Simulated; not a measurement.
The system is MnIr.

```
CELL_PARAMETERS angstrom
2.72590 0.00000 0.00000
0.00000 2.72590 0.00000
0.00000 0.00000 3.64300
ATOMIC_POSITIONS crystal
Ir 0.00000 0.00000 0.00000
Mn 0.50000 0.50000 0.50000
```

Base run:

* Program: an electronic-structure code
* Functional: PBEsol
* Potentials or basis: all-electron LAPW, scalar-relativistic
* Cutoff: 280 eV
* Density cutoff: 1120 eV
* Basis error allowed: 0.001 eV/atom
* k mesh: 10 × 10 × 7
* Occupations: fermi-dirac, width 0.05 eV
* Spin: collinear spin, ferromagnetic start
* Starting moments: [0.6, 4.0] μB

Its results: pressure -20.2 GPa; net moment 1.56 μB per cell; site moments Ir -0.15; Mn +1.71 μB.

Q: After a change of settings the same cell gave: pressure 29.7 GPa; net moment 4.70 μB per cell; site moments Ir +0.11; Mn +4.47 μB. Which change was it?
A. functional from PBEsol to LDA
B. k mesh from 10 × 10 × 7 to 8 × 8 × 5
C. hubbard terms from none to Ir d U = 6 eV, Mn d U = 6 eV
D. hubbard terms from none to Ir d U = 2 eV, Mn d U = 2 eV

A: C.

Caveats: the magnetic state may not be the lowest (some runs); U is the effective U less J, on atomic orbitals that reach past the spheres (some runs); the pressure on the cell as given is tens of GPa (some runs); the U is typed as a test and isn't derived for this compound (some runs).

Not every run made on this cell is shown here.

Run times: 7 timed runs behind this (inputs of 2 atoms) needed 48 s to 6.9 min of wall time each (median 62 s), on 2 threads of various Arm Neoverse and Intel Xeon processors. Among them: LDA band structure, 51 s; PBEsol band structure (2 runs), 48 to 57 s each. Each time covers all that its run computed. The hosts were shared, so the times are rough. The program was a development build.
